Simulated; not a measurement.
**ZrO2 — quadrupolar parameters**

The cell is a computed structure from the Materials Project (it need not be an observed phase).

```cif
data_ZrO2
_symmetry_space_group_name_H-M 'Pbca'
_symmetry_Int_Tables_number 61
_cell_length_a 5.0981
_cell_length_b 10.0931
_cell_length_c 5.2714
_cell_angle_alpha 90.000
_cell_angle_beta 90.000
_cell_angle_gamma 90.000
loop_
_atom_site_label
_atom_site_type_symbol
_atom_site_symmetry_multiplicity
_atom_site_Wyckoff_symbol
_atom_site_fract_x
_atom_site_fract_y
_atom_site_fract_z
Zr Zr 8 c 0.7531 0.3845 0.9659
O9 O 8 c 0.6278 0.2899 0.6253
O17 O 8 c 0.9975 0.4776 0.2612
```

One atom of each set is listed.

The numbers come from a DFT calculation (r2SCAN, plane waves and PAW, scalar-relativistic, 500 eV cutoff, Γ-centred 5×3×4 k-points, Fermi–Dirac smearing 0.02 eV).

Conventions: |V_zz| ≥ |V_yy| ≥ |V_xx|, η = (V_xx − V_yy)/V_zz, C_Q = eQV_zz/h.

91Zr: I = 5/2, Q = -176.0 mb; O-17: I = 5/2, Q = -25.58 mb. Nuclear quadrupole moments: year-2017 set (Pyykkö).

(1) Which values are expected at the nuclei?

## Answers

(1) 

```json
{"site": "Zr", "atoms": "8", "first shell": "7 O at 2.05–2.23 Å", "V_zz (10²¹ V/m²)": "5.06", "η": "0.16", "C_Q (MHz)": "-21.6"}
{"site": "O9", "atoms": "8", "first shell": "3 Zr at 2.05–2.19 Å", "V_zz (10²¹ V/m²)": "-2.61", "η": "0.59", "C_Q (MHz)": "1.61"}
{"site": "O17", "atoms": "8", "first shell": "4 Zr at 2.16–2.23 Å", "V_zz (10²¹ V/m²)": "-1.38", "η": "0.83", "C_Q (MHz)": "0.856"}
```

Without spin–orbit coupling (the program notes it for Zr) the gradients can shift by some per cent, and by up to a factor of two, as the program warns.

Time and hardware: a run of the calculation behind this (24 atoms in its input) took 2.3 min of wall time on one thread of Arm Neoverse V1. The command was `dft run input.yaml --threads 1 --pin off --max-ram 2560MiB --backend cpu --events-out ev --progress --plain --runs-dir out`. The host was shared with other jobs. The program was a development build.
